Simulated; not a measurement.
**InGaAs₂: tetragonal deformation path**

These are results of an electronic-structure code, DFT PBE, scalar-relativistic, plane waves, PAW, not measurements. Cutoff 420 eV, Γ-centred 12×12×10 k-points, Gaussian smearing of 0.15 eV. No spin polarisation. Energies are free energies at this smearing, counted from the undisturbed cell; pressure is positive in compression.

Zero of the scan (as given, not relaxed at this level; it stands at -0.1 GPa, and it needn't be the usual structure):

```xyz
4
Lattice="4.2250 0.0000 0.0000 0.0000 4.2250 0.0000 0.0000 0.0000 5.9621" Properties=species:S:1:pos:R:3 pbc="T T T"
In    0.0000    0.0000    2.9811
Ga    2.1125    2.1125    0.0000
As    2.1125    0.0000    4.5818
As    0.0000    2.1125    1.3804
```

At fixed volume and fractional coordinates, lengths along (0.000, 0.000, 1.000) are scaled against those across it; ρ is that ratio over its starting value. The cell is metallic on the mesh throughout.

```csv
ρ,ΔE (meV/atom),pressure (GPa)
0.850,55.9,-0.4
0.920,18.2,-0.1
1.000,0.0,-0.1
1.100,19.2,-0.2
1.200,86.0,-0.4
```

Time and hardware: 5 of the runs behind this (PBE single point; inputs of 4 atoms) took 19 to 24 s of wall time each (median 20 s), on one thread (processor not recorded). Launch command: `dft run input.yaml --threads 1 --pin off --max-ram 1228MiB --backend cpu --events-out ev --progress --plain --runs-dir out`. The program was a development build.
